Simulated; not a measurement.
**TaC: elastic constants from stress and strain**

```
CELL_PARAMETERS angstrom
0.00000 2.22700 2.22700
2.22700 0.00000 2.22700
2.22700 2.22700 0.00000
ATOMIC_POSITIONS crystal
Ta 0.00000 0.00000 0.00000
C 0.50000 0.50000 0.50000
```

Atom numbers follow the list: Ta1, C2.

The cell is COD entry 9008731, as deposited and not checked against the literature; nothing was relaxed.

Spin polarisation is left out, and whether a magnetic state lies lower isn't shown here.

Spin–orbit coupling is left out, though it moves levels of the heavy atoms by tenths of an eV or more.

These are results of DFT, PBE, all-electron LAPW, scalar-relativistic, not measurements.

Numerical set-up: a Γ-centred 13×13×13 k mesh, Fermi–Dirac smearing of 0.08 eV, basis error target 0.25 meV/atom, no spin polarisation.

The unstrained cell is at 4.78 GPa. Large strains and very small stresses are left out. Each strain is applied once, with fractional coordinates held (clamped ions), and σ below is the change of stress, positive in tension. One finite strain gives stress–strain coefficients at this pressure with an error of the order of the strain times third-order constants, a few per cent for each per cent of strain. In a metal the k mesh adds noise of tens of per cent to soft shears.

(1) With equal xy, yz and zx engineering shear strains of -1 %, the run gives σxy = -1.87 GPa and γxy = 2εxy = -0.0100. Which stiffness follows?

(2) With equal xy, yz and zx engineering shear strains of +1 %, the run gives σxy = 1.90 GPa and γxy = 2εxy = 0.0100. Which stiffness follows?

## Answers

(1) C44 (clamped ions) = σxy/γxy = 187 GPa.

(2) C44 (clamped ions) = σxy/γxy = 190 GPa.

Run times: 3 timed runs behind this (inputs of 2 atoms) needed 40 to 74 s of wall time each, on one thread of various AMD EPYC, Arm Neoverse and Intel Xeon processors. Launch command of the longest: `dft run input.yaml --threads 1 --pin off --max-ram 3072MiB --backend cpu --events-out ev --progress --plain --runs-dir out`. The hosts were shared with other jobs. The program was a development build.
